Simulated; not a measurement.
## HgPd: strain energy, fitted

HgPd, P4/mmm, a = 3.070 Å, c = 3.817 Å. The structure is a COD entry; whether it is the stable form wasn't checked. The program: PBE, PAW, 420 eV, Γ-centred 14×14×12 mesh on 2 atoms, Gaussian smearing 0.10 eV; no spin polarisation. Series: uniaxial strain along a, with b, c and atoms relaxed; x is the strain in per cent. y is the free energy over the unstrained cell, V0 = 17.992 Å³/atom.

| x (%) | y (meV/atom) |
| --- | --- |
| -4.5 | 13.16 |
| -3.0 | 5.37 |
| -1.5 | ? |
| 0.0 | 0.00 |
| 1.5 | 0.94 |
| 3.0 | 2.54 |
| 4.5 | 3.94 |

**Question.** Fit y = c2 x² + c3 x³ to the other rows, turn c2 into a modulus, and predict the missing energy.

**Answer.** Least squares on the rows shown. y = 0.4254 x² − 0.05071 x³. In eV per unit strain² c2 is 4.254; this is Young's modulus along the axis (E = ½ Y V0 ε²): 2 × 4.254 × 160.2 / (17.992) = 76 GPa. With a term in x⁴ added, the coefficient of x² becomes 0.4570, 7 % more, which shows how far this figure hangs on the form. At x = -1.5 the fit asked for gives 1.13 meV/atom. The run gave 1.22 meV/atom, so the fit is 0.09 meV/atom too low, within the rms miss on the fitted rows (0.12 meV/atom).

Spin–orbit coupling is left out, which can shift energies with elements as heavy as these.

Wall-clock times with 2 atoms in the input, where recorded: PBE single point, 10 s; PBE cell relaxation (6 runs), 80 to 88 s each. They ran on one thread (processor not recorded). Each time covers all that its run computed. The program was a development build.
